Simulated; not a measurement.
**Bands of TiNi**

```xyz
2
Lattice="3.0150 0.0000 0.0000 0.0000 3.0150 0.0000 0.0000 0.0000 3.0150" Properties=species:S:1:pos:R:3 pbc="T T T"
Ti    1.5075    1.5075    1.5075
Ni    0.0000    0.0000    0.0000
```

Atoms are numbered in the order listed.

The cell is COD entry 1100132, as deposited and not checked against the literature; nothing was relaxed.

All numbers below come from DFT, PBE, all-electron LAPW, Dirac equation with spin-orbit coupling.

The runs use a Γ-centred 12×12×12 k mesh, Fermi–Dirac smearing of 0.05 eV, basis error target 1 meV/atom, spin-polarised from start moments Ni2 1.5 μB, magnetisation along z, ending with a spin moment of 0.00 μB in the cell.

Points in fractions of the reciprocal vectors of this cell: Γ (0, 0, 0), X (0, 0.5, 0), M (0.5, 0.5, 0), R (0.5, 0.5, 0.5). The path joins them by straight lines in the order Γ–X–M–Γ–R–X–R–M; legs that retrace an earlier one aren't tabulated. Energies are in eV from the Fermi level.

Task: Metal or insulator at this level of theory?

Result: No gap opens: metallic or semimetallic.

Task: Tabulate bands 30 to 35, counted from the lowest band of the run, along the path.

Result: 
| k (1/Å) | point | band 30 | band 31 | band 32 | band 33 | band 34 | band 35 |
| --- | --- | --- | --- | --- | --- | --- | --- |
| 0.00 | Γ | 0.44 | 0.44 | 0.44 | 2.49 | 2.49 | 2.49 |
| 0.21 |  | 0.36 | 0.46 | 0.46 | 2.24 | 2.24 | 2.28 |
| 0.42 |  | 0.13 | 0.49 | 0.49 | 1.70 | 1.70 | 1.73 |
| 0.63 |  | -0.20 | 0.28 | 0.28 | 1.14 | 1.14 | 1.17 |
| 0.83 |  | -0.54 | -0.28 | -0.28 | 0.74 | 0.74 | 0.77 |
| 1.04 | X | -0.71 | -0.62 | -0.62 | 0.60 | 0.60 | 0.63 |
| 1.25 |  | -0.69 | -0.48 | -0.48 | 0.73 | 0.73 | 0.81 |
| 1.46 |  | -0.81 | 0.02 | 0.02 | 0.93 | 0.93 | 1.26 |
| 1.67 |  | -0.87 | 0.54 | 0.54 | 0.95 | 0.95 | 1.73 |
| 1.88 |  | -0.19 | 0.68 | 0.68 | 0.89 | 0.89 | 2.09 |
| 2.08 | M | 0.40 | 0.42 | 0.42 | 0.89 | 0.89 | 2.21 |
| 2.38 |  | -0.01 | 0.51 | 0.51 | 0.90 | 0.90 | 1.95 |
| 2.67 |  | 0.02 | 0.53 | 0.53 | 0.61 | 0.61 | 1.48 |
| 2.97 |  | 0.22 | 0.48 | 0.48 | 0.97 | 0.97 | 1.44 |
| 3.26 |  | 0.35 | 0.45 | 0.45 | 2.00 | 2.00 | 2.06 |
| 3.56 | Γ | 0.44 | 0.44 | 0.44 | 2.49 | 2.49 | 2.49 |
| 3.92 |  | 0.39 | 0.40 | 0.40 | 1.69 | 1.69 | 2.20 |
| 4.28 |  | 0.43 | 0.45 | 0.45 | 1.18 | 1.18 | 1.52 |
| 4.64 |  | 0.01 | 0.03 | 0.03 | 1.62 | 1.62 | 1.62 |
| 5.00 |  | -0.83 | -0.81 | -0.81 | 2.53 | 2.53 | 2.53 |
| 5.36 | R | -1.23 | -1.23 | -1.23 | 3.03 | 3.03 | 3.03 |
| 5.66 |  | -1.12 | -0.87 | -0.87 | 2.55 | 2.55 | 2.83 |
| 5.95 |  | -0.98 | -0.26 | -0.26 | 1.58 | 1.58 | 2.33 |
| 6.25 |  | -0.85 | 0.24 | 0.24 | 0.57 | 0.57 | 2.11 |
| 6.54 |  | -0.72 | -0.29 | -0.29 | 0.53 | 0.53 | 1.27 |
| 6.84 | X | -0.71 | -0.62 | -0.62 | 0.60 | 0.60 | 0.63 |
| 8.31 | R | -1.23 | -1.23 | -1.23 | 3.03 | 3.03 | 3.03 |
| 8.52 |  | -1.23 | -1.03 | -1.03 | 2.70 | 2.70 | 3.02 |
| 8.73 |  | -1.24 | -0.83 | -0.83 | 2.01 | 2.01 | 3.00 |
| 8.93 |  | -0.81 | -0.74 | -0.74 | 1.39 | 1.39 | 2.98 |
| 9.14 |  | -0.08 | -0.06 | -0.06 | 1.01 | 1.01 | 2.83 |
| 9.35 | M | 0.40 | 0.42 | 0.42 | 0.89 | 0.89 | 2.21 |

Time and hardware: the run behind this (2 atoms in its input) took 9 min of wall time on one thread (processor not recorded). The program was a development build.
